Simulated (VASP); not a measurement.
A run of VASP 6.6.1:

Contents of INCAR:

```
PREC = Accurate ; ENCUT = 300
EDIFF = 1E-6 ; ISMEAR = 1
SIGMA = 0.1 ; LREAL = False
LASPH = True ; NELM = 80
ALGO = Normal ; ISIF = 3
LWAVE = False ; LCHARG = False
GGA = PE ; IBRION = 2
NSW = 90 ; EDIFFG = -0.01
```

The input KPOINTS:

```
regular mesh
0
Gamma
  5 5 5
```

The input POSCAR:

```
LaSe
1.0
    0.0000000000      3.0300000000      3.0300000000
    3.0300000000      0.0000000000      3.0300000000
    3.0300000000      3.0300000000      0.0000000000
La Se
1 1
Direct
    0.0000000000      0.0000000000      0.0000000000
    0.5000000000      0.5000000000      0.5000000000
```

Potentials or basis: VASP PAW PBE potentials, release 64 (La, Se).

Command:

```sh
$ cat potpaw_PBE.64/La/POTCAR potpaw_PBE.64/Se/POTCAR > POTCAR
$ mpirun -np 1 vasp_std > vasp.out
```

Hardware: 1 thread of Intel(R) Xeon(R) Platinum 8259CL CPU @ 2.50GHz (Skylake/Cascade Lake), with other jobs on the host.

Task: Estimate the wall time of this run.

Result: Run time: 17 s on 1 thread of Intel(R) Xeon(R) Platinum 8259CL CPU @ 2.50GHz (Skylake/Cascade Lake), on a shared host, peak memory 0.14 GiB. Counts: scf iterations 30, k points 10, ion steps 3.
